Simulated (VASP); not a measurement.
# HoCd: single point with PBE

The system is HoCd.

```
Ho Cd
1.0
     3.70492    0.00000    0.00000
     0.00000    3.70492    0.00000
     0.00000    0.00000    3.70492
Ho Cd
1 1
Direct
  0.50000 0.50000 0.50000
  0.00000 0.00000 0.00000
```

The cell comes from a database or a generator and needn't be the stable form of this composition.

- Program: VASP 6.6.1
- Task: single point
- Functional: PBE
- Potentials or basis: VASP PAW PBE potentials, release 64 (Ho, Cd)
- Cutoff: 520 eV
- k mesh: 7 × 7 × 7
- Occupations: gaussian, width 0.05 eV
- Spin: collinear spin, ferromagnetic start
- Starting moments: [4.0, 0.0] μB

- Pressure: 4.1 GPa
- Band gap on the k mesh: none (metal or under the smearing width)
- Net moment: 3.44 μB per cell
- Site moments: Ho +3.40; Cd -0.01 μB
- Valence electrons inside the program's atomic spheres: Ho 18.56; Cd 10.40

Levels at points of the mesh, in eV from the Fermi level:
Spin up:
```
           k point  band 15  band 16  band 17  band 18  band 19  band 20  band 21  band 22
(0.00, 0.00, 0.00)    -2.04    -2.04    -1.94     0.59     0.59     4.83     4.84     4.85
```
Spin down:
| k point | band 12 | band 13 | band 14 | band 15 | band 16 | band 17 | band 18 | band 19 |
| --- | --- | --- | --- | --- | --- | --- | --- | --- |
| (0.00, 0.00, 0.00) | -0.09 | -0.09 | -0.09 | 0.79 | 0.79 | 0.94 | 0.94 | 0.94 |

It took 60 s on 1 thread of Intel(R) Xeon(R) Platinum 8375C CPU @ 2.90GHz (Ice Lake), on a shared host, peak memory 0.21 GiB.

Caveat: the magnetic or orbital state may not be the lowest; spin-orbit coupling is left out, which moves the levels of the heavy elements; without U or exact exchange the f levels are misplaced, which can close gaps and shift moments and volumes. The state reached can hang on the start; a lower one may exist.
